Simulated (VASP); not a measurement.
CrB2:

```
Cr B
1.0
     2.97000    0.00000    0.00000
    -1.48500    2.57210    0.00000
     0.00000    0.00000    3.07000
Cr B
1 2
Direct
  0.00000 0.00000 0.00000
  0.66667 0.33333 0.50000
  0.33333 0.66667 0.50000
```

- Program: VASP 6.6.1
- Task: relaxation of cell and atoms
- Functional: PBEsol
- Potentials or basis: VASP PAW PBE potentials, release 64 (Cr_pv, B)
- Cutoff: 600 eV
- k mesh: 8 × 8 × 8
- Occupations: fermi-dirac, width 0.05 eV
- Spin: collinear spin, ferromagnetic start
- Starting moments: [3.0, 0.0, 0.0] μB

At the start: pressure -12.2 GPa; volume 7.82 Å³/atom.

Q: Where does the relaxation end?

A: Over 9 steps the energy falls by 17.6 meV/atom and the volume is 7.42 Å³/atom (-5.0 %); space group P6/mmm (No. 191, to 0.05 Å); moment 0.82 μB per cell.

The path:
```
step  energy change (eV)  largest force (eV/Å)  pressure (GPa)  volume (Å³)
   1              0.0000                0.0000          -12.17        23.45
   2             -0.0164                0.0000           12.56        21.49
   3             -0.0462                0.0000            0.60        22.34
   4             -0.0518                0.0000            0.02        22.32
   5             -0.0526                0.0000           -0.34        22.31
   6             -0.0526                0.0000           -0.48        22.30
   7             -0.0526                0.0000           -0.47        22.30
   8             -0.0526                0.0000            0.65        22.23
   9             -0.0527                0.0000           -0.08        22.27
```

Final structure:
```yaml
crystal:
  lattice:
    - [2.94941, 0.00000, 0.00000]
    - [-1.47470, 2.55426, 0.00000]
    - [0.00000, 0.00000, 2.95640]
  atoms:
    - { symbol: Cr, position: [0.00000, 0.00000, 0.00000] }
    - { symbol: B, position: [0.66667, 0.33333, 0.50000] }
    - { symbol: B, position: [0.33333, 0.66667, 0.50000] }
```

Caveat: the PAW data sets were made with another functional, which shifts forces and pressure a little; a cell with one magnetic atom can't hold antiferromagnetic order, which such compounds often take.

Run time: the PBEsol cell relaxation behind this (3 atoms in its input) took 1.7 min of wall time on one MPI rank of Intel Xeon 6975P-C (Granite Rapids). Command: `mpirun -np 1 vasp_std > vasp.out`. The host was shared with other jobs, which can slow a run.
